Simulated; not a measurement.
**HfGe2: further runs on the relaxed cell**

Aim: for HfGe2, compute bands, density of states and charges and compare with the cell as listed.

Method: DFT PBE, scalar-relativistic, plane waves, PAW.

1 further run of the same task is left out (set aside as unsound or not needed).

### 1 The system as given

It takes space group Cmcm (No. 63, orthorhombic). Conventional cell: a = 3.836 Å, b = 14.978 Å, c = 3.792 Å, α = 90.00°, β = 90.00°, γ = 90.00°. Hf (site symmetry m2m) has 10 Ge at 2.78 to 3.14 Å as nearest neighbours. Ge (site symmetry m2m) has 4 Ge at 2.70 Å and 4 Hf at 2.89 to 2.90 Å as nearest neighbours. Ge (site symmetry m2m) is surrounded by 2 Ge at 2.64 Å and 4 Hf at 2.78 Å.

Structure file:

```cif
data_structure
_symmetry_space_group_name_H-M 'P 1'
_symmetry_Int_Tables_number 1
_cell_length_a 7.7309
_cell_length_b 7.7309
_cell_length_c 3.7916
_cell_angle_alpha 90.000
_cell_angle_beta 90.000
_cell_angle_gamma 151.272
_cell_volume 108.92
loop_
_atom_site_label
_atom_site_type_symbol
_atom_site_fract_x
_atom_site_fract_y
_atom_site_fract_z
_atom_site_occupancy
Hf1 Hf 0.89518 0.10482 0.25000 1
Hf2 Hf 0.10482 0.89518 0.75000 1
Ge1 Ge 0.25023 0.74977 0.25000 1
Ge2 Ge 0.74977 0.25023 0.75000 1
Ge3 Ge 0.56112 0.43888 0.25000 1
Ge4 Ge 0.43888 0.56112 0.75000 1
```

It is the result of an earlier relaxation at this level (volume 18.15 Å³/atom; gap on the mesh: none (metal)).

### 2 Electronic structure at the relaxed geometry

input.yaml

```yaml
crystal:
  lattice:
    - [1.9178886536, -7.4892129926, 0.0]
    - [1.9178886536, 7.4892129926, 0.0]
    - [0.0, 0.0, 3.7916187002]
  atoms:
    - { symbol: Hf, position: [0.8951779236, 0.1048220764, 0.25] }
    - { symbol: Hf, position: [0.1048220764, 0.8951779236, 0.75] }
    - { symbol: Ge, position: [0.2502300808, 0.7497699192, 0.25] }
    - { symbol: Ge, position: [0.7497699192, 0.2502300808, 0.75] }
    - { symbol: Ge, position: [0.561120207, 0.438879793, 0.25] }
    - { symbol: Ge, position: [0.438879793, 0.561120207, 0.75] }
basis:
  ecutwfc: 420
kpoints:
  mp_grid: { grid: [10, 10, 10] }
  band_path:
    path:
      - [[0.0, 0.0, 0.0], [-0.5, 0.5, 0.0], [-0.26639511, 0.73360489, 0.0]]
      - [[0.26639511, 0.26639511, 0.0], [0.0, 0.0, 0.0], [0.0, 0.0, 0.5], [0.26639511, 0.26639511, 0.5]]
      - [[-0.26639511, 0.73360489, 0.5], [-0.5, 0.5, 0.5], [-0.5, 0.5, 0.0]]
      - [[0.0, 0.0, 0.0], [0.0, 0.5, 0.0], [0.0, 0.5, 0.5], [0.0, 0.0, 0.5], [-0.5, 0.5, 0.5]]
    npoints: 14
hamiltonian:
  xc: pbe
scf:
  occupations: { method: gaussian, width: 0.1 }
  n_extra_bands: 15
output:
  forces: true
  stress: true
  eigenvalues: true
  populations: true
  dos: { projected: true, de: 0.02, nscf_kmesh: { grid: [15, 15, 15] } }
  bader: true
```

The run is started by

```
> dft run input.yaml --threads 1 --pin off --max-ram 2560MiB --backend cpu --events-out ev --progress --plain --runs-dir out
```

The log of the run:

```text
Warning: RAYON_NUM_THREADS=1 ignored (pool sized by the plan → 1); use --threads N
basis.fft_grid_basis auto: the FFT boxes are laid along the combinations [[1, 1, 0], [0, 1, 0], [0, 0, 1]] of the cell's own vectors, 3.836, 7.731 and 3.792 Å long. The dense box has 27×54×27 points. Along the cell's own vectors, as sized, it would have 54×54×27, 2.00 times as many. Of the 8 symmetry operations that the crystal satisfies within crystal.symmetry.tolerance (time reversal apart; of a slab, those that keep its plane) the dense box along the cell's own vectors carries 8, and the one as laid loses 4 of those. basis.fft_grid_basis: typed keeps the cell's own vectors: state it where this run's energies or levels are differenced outside the engine with another run's, or held beside a run that keeps those vectors.
scf.n_extra_bands = 15 over 54 filled bands (N_el = 108.0): the run solves 69 bands
Engine: dft, aarch64-unknown-linux-gnu
Pseudopotentials: kind: paw
Pseudopotential: Hf, paw, valence charge 26, recommended cutoff 420 eV (normal), Hf.paw
Pseudopotential: Ge, paw, valence charge 14, recommended cutoff 420 eV (normal), Ge.paw
Functional definition: PBE
  parameter kappa = 0.804
  parameter beta = 0.06672455060314922
  exchange = pbe_x(kappa = kappa, mu = beta*pi^2/3)
  correlation = pbe_c(beta = beta)
Crystal: 6 atoms, lattice volume = 108.922 Å³
Basis set: ecut = 420 eV, 2111 PW (Γ), FFT grids on a1+a2, a2, a3, exchange–correlation on 54×108×54 points (8 copies of the dense FFT grid, shifted against one another)
Bands: 69, of which v1, the nominal top of the filled ones, is band 54 counted from 1 (53 counted from 0)
Symmetry: 8 space group operations
Space group: Cmcm (ITA 63), of the structure as read, at distance tolerance 4.8e-5 Å
k-points: 186 of 1000
Non-local potential: Hf, projectors of the file, l = 0: 3, l = 1: 2, l = 2: 2, l = 3: 3
Non-local potential: Ge, projectors of the file, l = 0: 2, l = 1: 2, l = 2: 3, l = 3: 1
PAW form: soft (Blöchl's): semilocal exchange-correlation on the pseudo side does not see the compensation charge
PAW one-centre angular grid: Hf, 590 points (default); XC on 64 Gauss nodes
PAW one-centre angular grid: Ge, 590 points (default); XC on 64 Gauss nodes
Initial density: superposition of atomic densities (neutral atoms: chi_scale 0, normalization atom), corrected by the library's trained network
Initial wavefunctions: pseudopotential atomic-orbital guess
Functional: x = pbe(κ = 0.804, μ = 0.2195149727645171), c = pbe(β = 0.06672455060314922)
SCF iter   1: F=—  HF=-48625.462390 eV  |F-HF|=—  |Δ(HF+E_count)|=         —  Δρ=2.58e-3  dr2=1.55e-2  ethr=1.77e-3  ⟨swp⟩=5.4  Hψ=40570  notcnv=0  defer=294
preconditioner: auto → Kerker (q_TF=auto, 2.724 Å⁻¹)  [metal: Δε(μ)=0.009 eV  Ē_g=21.420 eV  σ=0.100 eV  W_gap=0.05  n_scr=44 (ndim 8)  ℏωp=36.3 eV  f_vac=0.000  D(μ)=1.77/eV (n_scr^D=10)]
SCF iter   2: F=—  HF=-48625.463066 eV  |F-HF|=—  |Δ(HF+E_count)|=   6.75e-4  Δρ=1.55e-3  dr2=6.41e-3  ethr=1.43e-5  ⟨swp⟩=2.0  Hψ=16760  notcnv=0  defer=322
SCF iter   3: F=—  HF=-48625.463379 eV  |F-HF|=—  |Δ(HF+E_count)|=   3.13e-4  Δρ=4.09e-4  dr2=6.08e-4  ethr=5.93e-6  ⟨swp⟩=2.0  Hψ=16283  notcnv=0  defer=322
SCF iter   4: F=—  HF=-48625.463076 eV  |F-HF|=—  |Δ(HF+E_count)|=   3.03e-4  Δρ=2.65e-4  dr2=2.21e-4  ethr=5.63e-7  ⟨swp⟩=2.0  Hψ=21507  notcnv=0  defer=322
SCF iter   5: F=—  HF=-48625.463043 eV  |F-HF|=—  |Δ(HF+E_count)|=   3.31e-5  Δρ=8.92e-5  dr2=1.50e-5  ethr=2.05e-7  ⟨swp⟩=3.0  Hψ=21654  notcnv=0  defer=322
SCF iter   6: F=—  HF=-48625.463047 eV  |F-HF|=—  |Δ(HF+E_count)|=   4.51e-6  Δρ=3.62e-5  dr2=3.28e-6  ethr=1.38e-8  ⟨swp⟩=2.0  Hψ=20010  notcnv=0  defer=322
SCF iter   7: F=—  HF=-48625.463047 eV  |F-HF|=—  |Δ(HF+E_count)|=   3.63e-8  Δρ=2.72e-5  dr2=1.32e-6  ethr=3.04e-9  ⟨swp⟩=2.0  Hψ=21299  notcnv=0  defer=322
SCF iter   8: F=-48625.463047 eV  HF=-48625.463047 eV  |F-HF|=1.14e-8  |Δ(HF+E_count)|=   7.11e-8  Δρ=7.17e-6  dr2=7.17e-8  ethr=9.26e-11  ⟨swp⟩=7.0  Hψ=59192  notcnv=0
SCF 1 converged in 8 iterations: F = -48625.463047 eV  dr2 = 7.17e-8
NSCF: frozen V_eff on 158 k-points
NSCF: frozen V_eff on 512 k-points
SCF converged after 8 iterations
Free energy (F): -48625.463047 eV
Harris-Foulkes:  -48625.463047 eV  (|F-HF|=1.14e-8)
Internal energy: -48625.454161 eV  (E = F + TS)
E sigma→0 (E₀):  -48625.458604 eV
Entropy (-TS):   -0.008887 eV (-1.481 meV/atom)
Fermi energy:    16.363213 eV
--- Per-component energies (eV) ---
  E_band       = -312.659121
  E_kinetic    = 1294.326734
  E_local      = -18804.761688  (includes V_loc(G=0)·N_el)
  E_nonlocal   = -817.822561
  E_hartree    = 8602.461369
  E_xc         = -904.675846
  E_vxc        = -794.476412  (∫ρ·V_xc dr)
  E_paw        = -21929.566693  (= ΣΔE_a)
  E_vpaw       = 1605.164453  (= ΣTr[D̂ρ^β])
  E_aug_tail   = 0.001335  (compensation charges beyond the density's cutoff)
  E_ewald      = -16065.416810
  E_smearing   = -0.008887  (= −TS)
  E_closure    = 0.000000  (closes the sum)
  Σ components = -48625.463047   (vs F -48625.463047, Δ=0.00e0)
--- Forces (eV/Å), atoms counted from 1 ---
  atom   1  Hf    -0.00000000     0.00138548    -0.00000000
  atom   2  Hf     0.00000000    -0.00138548     0.00000000
  atom   3  Ge     0.00000000    -0.00016023     0.00000000
  atom   4  Ge    -0.00000000     0.00016023    -0.00000000
  atom   5  Ge    -0.00000000    -0.00109521     0.00000000
  atom   6  Ge     0.00000000     0.00109521    -0.00000000
  max |Σ_I F_I| component: 3.04e-18 eV/Å
--- Stress (GPa, compression-positive) ---
       -0.004722      -0.000000       0.000000
       -0.000000      -0.023234       0.000000
        0.000000       0.000000      -0.010648
  P = ⅓ Tr σ = -0.0129 GPa (-0.129 kbar)
--- Band table (eV; the first three rows and the last of 186) ---
  k-point 0: bands = ["-46.1141", "-46.1114", "-14.8446", "-14.8054", "-14.7953", "-14.7707", "-14.7653", "-14.7508", "-8.5064", "-8.4621", "-8.4610", "-8.3898", "-8.3876", "-8.3730", "-8.3612", "-8.3416", "-8.3289", "-8.3118", "-8.3024", "-8.2830", "-8.2759", "-8.2634", "-8.2603", "-8.2094", "-8.1897", "-8.1890", "-8.1483", "-8.1266", "3.4851", "3.8848", "3.8863", "3.8896", "3.8907", "3.8926", "3.8926", "3.8960", "3.8970", "3.8979", "3.8995", "3.9010", "3.9030", "3.9069", "3.9086", "5.3830", "7.3650", "11.9382", "13.3748", "13.4630", "13.5082", "13.5810", "14.1613", "14.2596", "14.2634", "16.1187", "17.8029", "18.0423", "18.1297", "18.2673", "18.3752", "18.3854", "18.6004", "18.8148", "20.0164", "20.2548", "20.3131", "21.4180", "21.4395", "22.1086", "23.3695"]
  k-point 1: bands = ["-46.1138", "-46.1113", "-14.8427", "-14.8049", "-14.7953", "-14.7815", "-14.7630", "-14.7584", "-8.5033", "-8.4588", "-8.4535", "-8.3902", "-8.3896", "-8.3684", "-8.3610", "-8.3406", "-8.3336", "-8.3102", "-8.3003", "-8.2827", "-8.2721", "-8.2615", "-8.2591", "-8.2127", "-8.1917", "-8.1908", "-8.1509", "-8.1355", "3.5965", "3.8860", "3.8868", "3.8897", "3.8907", "3.8925", "3.8928", "3.8952", "3.8978", "3.8987", "3.8988", "3.9022", "3.9030", "3.9066", "3.9083", "5.4718", "7.4753", "11.2673", "12.5617", "13.5453", "13.5729", "13.9484", "14.1588", "14.2249", "14.6315", "16.5837", "16.9867", "17.5504", "17.6662", "18.0124", "18.4447", "18.9614", "19.1847", "19.2713", "20.1685", "20.4108", "20.6759", "21.2235", "21.9463", "22.2716", "22.8107"]
  k-point 2: bands = ["-46.1132", "-46.1111", "-14.8385", "-14.8037", "-14.8033", "-14.7955", "-14.7771", "-14.7642", "-8.4941", "-8.4495", "-8.4314", "-8.3956", "-8.3906", "-8.3625", "-8.3552", "-8.3460", "-8.3359", "-8.3066", "-8.2956", "-8.2818", "-8.2619", "-8.2562", "-8.2549", "-8.2223", "-8.1974", "-8.1960", "-8.1610", "-8.1587", "3.8484", "3.8850", "3.8894", "3.8909", "3.8915", "3.8923", "3.8941", "3.8971", "3.8991", "3.8999", "3.9010", "3.9030", "3.9033", "3.9057", "3.9837", "5.7378", "7.7679", "10.0472", "11.3619", "13.5733", "13.7645", "14.1182", "14.1344", "14.2884", "15.1956", "16.1589", "16.9466", "17.3300", "17.3462", "17.4287", "18.6242", "19.3903", "19.5045", "19.8036", "20.3805", "20.8205", "21.3302", "21.5146", "22.1070", "22.1480", "22.6300"]
  k-point 185: bands = ["-46.1111", "-46.1111", "-14.8564", "-14.8564", "-14.7982", "-14.7982", "-14.7835", "-14.7835", "-8.4401", "-8.4401", "-8.4011", "-8.4011", "-8.3804", "-8.3804", "-8.3093", "-8.3093", "-8.3003", "-8.3003", "-8.2856", "-8.2856", "-8.2826", "-8.2826", "-8.2278", "-8.2278", "-8.2261", "-8.2261", "-8.2060", "-8.2060", "3.8802", "3.8802", "3.8872", "3.8872", "3.8918", "3.8918", "3.8941", "3.8941", "3.9020", "3.9020", "3.9028", "3.9028", "3.9071", "3.9071", "6.5432", "6.5432", "6.8960", "6.8960", "12.1546", "12.1546", "13.2779", "13.2779", "14.1090", "14.1090", "15.7694", "15.7694", "16.1827", "16.1827", "18.7558", "18.7558", "19.0362", "19.0362", "19.7698", "19.7698", "20.3590", "20.3590", "22.2489", "22.2489", "22.5083", "22.5083", "23.4999"]
--- Löwdin populations: 6 sites ---
  site symbol       q [e]
     0     Hf     25.6920
     1     Hf     25.6920
     2     Ge     14.0744
     3     Ge     14.0744
     4     Ge     14.1479
     5     Ge     14.1479
  spilling = 0.001587 (of n_electrons = 108.000000)
--- Bader charges: 6 sites ---
  site symbol  charge [e]  shift [e]
     0     Hf      1.3879     0.0001
     1     Hf      1.3879     0.0001
     2     Ge     -0.5224     0.0000
     3     Ge     -0.5224     0.0000
     4     Ge     -0.8655     0.0001
     5     Ge     -0.8655     0.0001
  estimated error of the sums over rays = 7.5e-4 e
```

It took 10 min on 1 thread of Arm Neoverse N1, shared host; peak memory 2.1 GiB.

Site by site:

```
atom  Löwdin electrons  Bader charge (e)  Bader volume (Å³)
 Hf1             25.69             +1.39               15.0
 Hf2             25.69             +1.39               15.0
 Ge3             14.07             -0.52               19.1
 Ge4             14.07             -0.52               19.1
 Ge5             14.15             -0.87               20.4
 Ge6             14.15             -0.87               20.4
```

The Löwdin counts miss 0.17 of the 108 electrons, which the atomic orbitals do not span, so they are no charges.

bands.tsv at the labelled points (eV, zero at the Fermi level; the bands nearest the Fermi level):

```tsv
point	band 51	band 52	band 53	band 54	band 55	band 56	band 57	band 58
Γ	-2.20	-2.10	-2.10	-0.24	1.44	1.68	1.77	1.90
Y	-2.19	-1.93	-1.50	-0.06	1.39	1.39	1.52	1.73
C0	-1.50	-1.33	-0.62	-0.30	0.01	0.82	1.14	1.83
Σ0	-1.50	-1.33	-0.62	-0.30	0.01	0.82	1.14	1.83
Γ	-2.20	-2.10	-2.10	-0.24	1.44	1.68	1.77	1.90
Z	-1.65	-1.65	0.08	0.08	0.36	0.36	1.56	1.56
A0	-3.35	-3.35	-2.36	-2.36	1.54	1.54	2.72	2.72
E0	-3.35	-3.35	-2.36	-2.36	1.54	1.54	2.72	2.72
T	-2.25	-2.25	-0.59	-0.59	-0.18	-0.18	2.39	2.39
Y	-2.19	-1.93	-1.50	-0.06	1.39	1.39	1.52	1.73
Γ	-2.20	-2.10	-2.10	-0.24	1.44	1.68	1.77	1.90
S	-1.68	-1.46	-0.53	-0.24	-0.14	0.43	1.15	2.07
R	-3.28	-3.28	-2.40	-2.40	1.93	1.93	2.51	2.51
Z	-1.65	-1.65	0.08	0.08	0.36	0.36	1.56	1.56
T	-2.25	-2.25	-0.59	-0.59	-0.18	-0.18	2.39	2.39
```

Counts of states by energy window (eV from the Fermi level), total and by projection:

```csv
from,to,total,Hf 6s,Hf 5d,Ge 4s,Ge 4p
-8,-7,1.32,0.04,0.23,0.78,0.26
-7,-6,0.47,0.01,0.07,0.24,0.14
-6,-5,1.64,0.15,0.27,0.19,1.00
-5,-4,2.13,0.13,0.42,0.20,1.34
-4,-3,3.16,0.09,0.76,0.19,2.06
-3,-2,4.57,0.03,1.75,0.14,2.56
-2,-1,3.11,0.02,1.53,0.13,1.38
-1,0,1.53,0.01,0.79,0.11,0.58
0,1,2.42,0.06,1.20,0.23,0.85
1,2,3.96,0.23,2.10,0.45,0.98
2,3,5.14,0.35,2.95,0.47,1.11
3,4,4.98,0.36,2.64,0.49,1.18
4,5,4.15,0.43,1.51,0.26,1.54
5,6,4.00,0.22,1.15,0.20,1.82
```

Below -8 eV lie 90 or so more states.

[end of part 1 of 2]
